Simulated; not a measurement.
Runs of the program on YN. It takes space group Fm-3m (No. 225, cubic). Conventional cell: a = 4.877 Å, b = 4.877 Å, c = 4.877 Å, α = 90.00°, β = 90.00°, γ = 90.00°. Around Y (site symmetry m-3m) lie 6 N at 2.44 Å. N (site symmetry m-3m) is surrounded by 6 Y at 2.44 Å.

```csv
task,level,potentials or basis,U,cell,k mesh,cutoff (eV),smearing,driver,hubbard projectors,double counting,broadening,other keys,gap on the mesh (eV),pressure (GPa)
atomic charges,r2SCAN,built-in PAW,-,as given,9 × 9 × 9,500,fixed,-,-,-,-,-,0.62,2.0
electric field gradients,RPBE+D4+U,built-in PAW accurate,Y d U = 5 eV,cell strained at random at fixed volume,7 × 7 × 7,900,methfessel-paxton 0.01 eV,chain,ortho-atomic (the default),fll (the default),-,-,1.40,8.5
atomic charges,r2SCAN,built-in PAW,-,as given,9 × 9 × 9,500,fixed,chain,-,-,-,-,0.62,2.0
optical spectrum,r2SCAN+rVV10,built-in PAW,-,as given,9 × 9 × 9,500,tetrahedron,chain,-,-,0.2 eV,-,(a),-
electron localisation function,B3LYP,NC,-,volume scaled by 0.88,6 × 6 × 6,1240,cold 0.15 eV,chain,-,-,-,scf.eigensolver.kind = davidson; basis.precision = f64,1.25,37.5
```

Alike in all rows: no spin polarisation.

Problem. Estimate the missing entries.

Solution. (a) 0.60.

Caveats: odd divisions of the mesh miss points on the zone boundary, where band edges often lie, so the gap on the mesh can be too wide (some runs); the potentials were made for another functional, which shifts forces and pressure (some runs); the PAW data sets were made with another functional, which shifts forces and pressure a little (some runs); the PAW data sets come from PBE, with cores solved anew for the run's functional, which leaves a small shift of forces and pressure (some runs); spectra need much finer meshes, so this one isn't converged (some runs); independent-particle spectra lack excitons (some runs); the thresholds are loose for stress (some runs).

A k mesh can miss the band edges, and the runs leave out spin-orbit coupling on Y.

Timing: 5 timed runs behind this (inputs of 2 atoms) took 6.8 to 30 s of wall time each (median 11 s), on 2 threads of Arm Neoverse V1. The hosts were shared, and the program was a development build.
